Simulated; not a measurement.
Calculated ¹⁷O NMR of the central transition for SiO₂

Cell: a Materials Project structure (computed, not necessarily an observed phase), its atoms then relaxed with PBE in this cell.

```cif
data_SiO2
_symmetry_space_group_name_H-M 'P3_121'
_symmetry_Int_Tables_number 152
_cell_length_a 4.9150
_cell_length_b 4.9150
_cell_length_c 5.4313
_cell_angle_alpha 90.000
_cell_angle_beta 90.000
_cell_angle_gamma 120.000
loop_
_atom_site_label
_atom_site_type_symbol
_atom_site_symmetry_multiplicity
_atom_site_Wyckoff_symbol
_atom_site_fract_x
_atom_site_fract_y
_atom_site_fract_z
Si Si 3 a 0.5334 0.5334 0.0000
O O 6 c 0.2733 0.4103 0.7804
```

One atom of each set is listed.

Method: Kohn–Sham DFT, PBE, plane waves and PAW, scalar-relativistic, 420 eV cutoff, Γ-centred 6×6×5 k-points, Fermi–Dirac smearing 0.01 eV.

¹⁷O has I = 5/2 and Q = -25.58 mb (Pyykkö 2018); at 18.8 T its Larmor frequency is ν₀ = 108.6 MHz. Only the quadrupole interaction is simulated: positions count from each site's isotropic chemical shift, and J coupling is left out, as are shift anisotropy and dipolar coupling, which fast spinning averages.

Question: What does the ¹⁷O spectrum (fast magic-angle spinning) show for each site?

Answer: 

| site | first shell | C_Q (MHz) | η | P_Q (MHz) | δ_QIS (ppm) | breadth (kHz) |
| --- | --- | --- | --- | --- | --- | --- |
| O | 2 Si at 1.62–1.63 Å, angle 141° | -5.80 | 0.24 | 5.86 | -17.5 | 4.32 |

δ_QIS = −(ν_Q²/30ν₀²)[I(I+1) − 3/4](1 + η²/3) × 10⁶ ppm with ν_Q = 3|C_Q|/[2I(2I−1)]; it falls as 1/B₀² in ppm, and the breadth as 1/B₀ in kHz.

At O V_zz runs parallel to the line that joins its two neighbours (within 1°).

The relaxation (5 steps) took 44 s of wall time (44 s of CPU time) and 0.39 GiB at its peak, on 1 thread of Arm Neoverse V1 (aarch64; 8 cores open to the job, memory cap 3.0 GiB, no GPU), a shared host with a load of 1.1 a core.
